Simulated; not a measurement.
Runs of the program on HgS. It takes space group F-43m (No. 216, cubic). Conventional cell: a = 5.852 Å, b = 5.852 Å, c = 5.852 Å, α = 90.00°, β = 90.00°, γ = 90.00°. Around Hg (site symmetry -43m) lie 4 S at 2.53 Å. S (site symmetry -43m) has 4 Hg at 2.53 Å as nearest neighbours. Measurements of this composition are mostly on another form, of space group No. 152.

```csv
task,level,spin,k mesh,smearing,q mesh,points for each segment of the path,gap on the mesh (eV),pressure (GPa)
phonons,PBE+D3(BJ),off,6 × 6 × 6,gaussian 0.1 eV,2 × 2 × 2,8,none,-
single point,LDA,off,8 × 8 × 8,gaussian 0.1 eV,-,-,none,-1.3
single point,LDA,off,8 × 8 × 8,gaussian 0.05 eV,-,-,none,-1.3
density of states,LDA,"SOC, no magnetisation",6 × 6 × 6,gaussian 0.01 eV,-,-,0.11,(a)
single point,LDA,off,8 × 8 × 8,gaussian 0.02 eV,-,-,none,-1.3
```

Alike in all rows: potentials or basis built-in PAW; cell as given; cutoff (eV) 420.

Problem. Estimate the missing entries.

Solution. (a) -2.0.

Caveats: the PAW data sets come from PBE, with cores solved anew for the run's functional, which leaves a small shift of forces and pressure (some runs); pairwise dispersion overbinds metals, which lowers pressure and volume (some runs).

A k mesh can miss the band edges, and rows without SOC leave out spin-orbit coupling on Hg.

A gap of «none» marks a metal or a gap under the smearing width.

Cost: 5 timed runs behind this took 0.94 to 15 s of wall time each (median 1.1 s), on 2 threads of AMD EPYC 7R13 (Zen 3). Of these: LDA single point (3 runs, 2 atoms), 0.94 to 1.1 s each; PBE+D3(BJ) phonon run, 15 s. The times give a sense of scale, and aren't a controlled comparison. The hosts were shared with other jobs. The program was a development build.
